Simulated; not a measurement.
A plane-wave DFT run (scalar-relativistic PAW potentials unless the input names others): input and command.

```yaml
crystal:
  lattice:
    - [2.4922744508, 0.0, 0.0]
    - [-1.2461372254, 2.1583729876, 0.0]
    - [0.0, 0.0, 4.0336831007]
  atoms:
    - { symbol: Co, position: [0.3333333333, 0.6666666667, 0.25], spin: 1.84 }
    - { symbol: Co, position: [0.6666666667, 0.3333333333, 0.75], spin: 1.84 }
basis:
  ecutwfc: 420
kpoints:
  mp_grid: { grid: [18, 18, 10] }
hamiltonian:
  xc: pbe
scf:
  occupations: { method: gaussian, width: 0.1 }
  max_iter: 50
output:
  forces: true
  eigenvalues: true
  stress: true
magnetization:
  spin_polarized: 2.5
```

```bash
dft run input.yaml --threads 1 --pin off --max-ram 2560MiB --backend cpu --events-out ev --progress --plain --runs-dir out
```

**Question.** What is wrong with this input?

**Answer.** The program refuses it, because of a value of the wrong type (magnetization.spin_polarized: true → 2.5). With the sound run's settings it is accepted.

Abridged log:
```
Error: YAML parse error: error: line 23 column 19: invalid boolean (strict mode expects true/false)
  --> <input>:23:19
   |
21 |   stress: true
22 | magnetization:
23 |   spin_polarized: 2.5
   |                   ^ invalid boolean (strict mode expects true/false)
```